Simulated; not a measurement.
Working through the Heisenberg exchange couplings of FeCo, space group Cmmm

With the program, Python API.

The cells in order, each with its output:

In [1]:
```python
import warnings

import dft
from ase import Atoms
import numpy as np
```

In [2]:
```python
warnings.simplefilter("ignore", dft.DeckWarning)
```

In [3]:
```python
atoms = Atoms(
    ["Fe", "Co"],
    scaled_positions=[
        (0.5, 0.5, 0.5),
        (0.0, 0.0, 0.0),
    ],
    cell=[
        (1.41672541, -2.00724855, 0.0),
        (1.41672541, 2.00724855, 0.0),
        (0.0, 0.0, 3.99452023),
    ],
    pbc=True,
)
atoms.set_initial_magnetic_moments([2.4, 1.8])
xtal = dft.Crystal.from_ase(atoms)
```

In [4]:
```python
[site.symbol for site in xtal.resolved().sites]
```
Out [4]:
```text
['Fe', 'Co']
```

In [5]:
```python
calc = (
    xtal.calculation()
    .occupations(dft.OccupationsMethod.FERMI_DIRAC, width=0.2)
    .spin(dft.SpinTreatment.COLLINEAR)
    .functional(dft.Functional.LDA)
    .eigensolver("davidson", mixed_precision=False)
    .scf(extra_bands=12)
    .basis(630, density_ratio=4)
    .kpoints(12, 12, 7, center="gamma")
    .eigenstates(nscf_kmesh=(8, 8, 5))
    .exchange_couplings(magnetic=["Fe", "Co"])
)
couplings = calc.run().exchange_couplings().to_plain()
for atom in couplings["atoms"]:
    print(atom["site"]["symbol"], atom["role"], "moment", round(atom["moment_mub"], 3), "muB")
shells = {}
for pair in couplings["pairs"]:
    key = (pair["site"], pair["partner"], round(float(np.linalg.norm(pair["displacement_ang"])), 2))
    shells.setdefault(key, []).append(1000 * pair["coupling_ev"])
print("site partner distance (A)  count  mean J (meV)")
for (i, j, d), values in sorted(shells.items(), key=lambda item: item[0][2])[:8]:
    print(f"{i:4d} {j:7d} {d:12.2f} {len(values):6d} {np.mean(values):13.3f}")
print("mean-field order:", couplings["mean_field_order"])
```
```text
Fe magnetic moment 2.493 muB
Co magnetic moment 1.614 muB
site partner distance (A)  count  mean J (meV)
   0       1         2.45      4        30.570
   1       0         2.45      4        30.570
   0       0         2.46      4        23.940
   1       1         2.46      4        24.315
   0       1         2.83      4         0.639
   1       0         2.83      4         0.639
   0       0         2.83      2         2.234
   1       1         2.83      2         0.653
mean-field order: {'temperature_k': 1667.9890806580656, 'q_frac': [0.0, 0.0, 0.0]}
```

These settings explore the input space; cutoff and mesh may be short of convergence. The magnetic order follows from the starting moments and needn't be the lowest. For a metal this k-point mesh is coarse: on a finer one energies can move by several to tens of meV an atom and pressures by half a GPa or more, differences at one mesh by less. The smearing is wide enough that free energy and stress hold a thermal part of the electrons. The structure comes from a database of computed cells and needn't be a stable or known phase. Couplings oscillate with the k-mesh and hold for small turns from this magnetic state; mean-field temperatures overestimate ordering, and where the couplings favour a wavevector other than zero the state started from isn't the stable order. Hardware and time: 2.1 min on 1 thread of Arm Neoverse V2, on a shared host, peak memory 0.66 GiB.

(Lines on the test bed's own set-up are left out of the output.)
